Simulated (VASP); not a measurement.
Crystal: Al2O3.

```xyz
10
Lattice="2.3988 1.3849 4.4627 -2.3988 1.3849 4.4627 0.0000 -2.7699 4.4627" Properties=species:S:1:pos:R:3 pbc="T T T"
Al    0.0000    0.0000    9.2806
Al    0.0000    0.0000    4.1075
Al    0.0000    0.0000    6.6941
Al    0.0000    0.0000    0.0000
O    -0.6910   -1.2973    5.4640
O    -1.4690   -0.0502    7.9241
O     0.7780   -1.2471    7.9241
O    -0.7780    1.2471    5.4640
O     1.4690    0.0502    5.4640
O     0.6910    1.2973    7.9241
```

Measurements of this composition are mostly on another form, of space group No. 167.

Base run:

| Quantity | Value |
| --- | --- |
| Program | VASP 6.6.1 |
| Functional | AM05 |
| Potentials or basis | VASP PAW PBE potentials, release 64 (Al, O) |
| Cutoff | 520 eV |
| k mesh | 5 × 5 × 5 |
| Occupations | fermi-dirac, width 0.05 eV |
| Spin | no spin polarisation |

Its results: band gap on the k mesh 6.08 eV, indirect (least direct gap 6.10 eV).

**Question.** The run is repeated on the same cell with these changes: functional from AM05 to PBEsol. What comes out?

**Answer.** Band gap on the k mesh 5.97 eV, indirect (least direct gap 5.99 eV).

Wall-clock times with 10 atoms in the input: PBEsol band structure, 2.9 min; AM05 band structure, 4.5 min. They ran on one MPI rank of Intel Xeon Platinum 8375C (Ice Lake). Launch command: `mpirun -np 1 vasp_std > vasp.out`. This isn't a like-for-like benchmark. The hosts were shared with other jobs, which can slow a run.
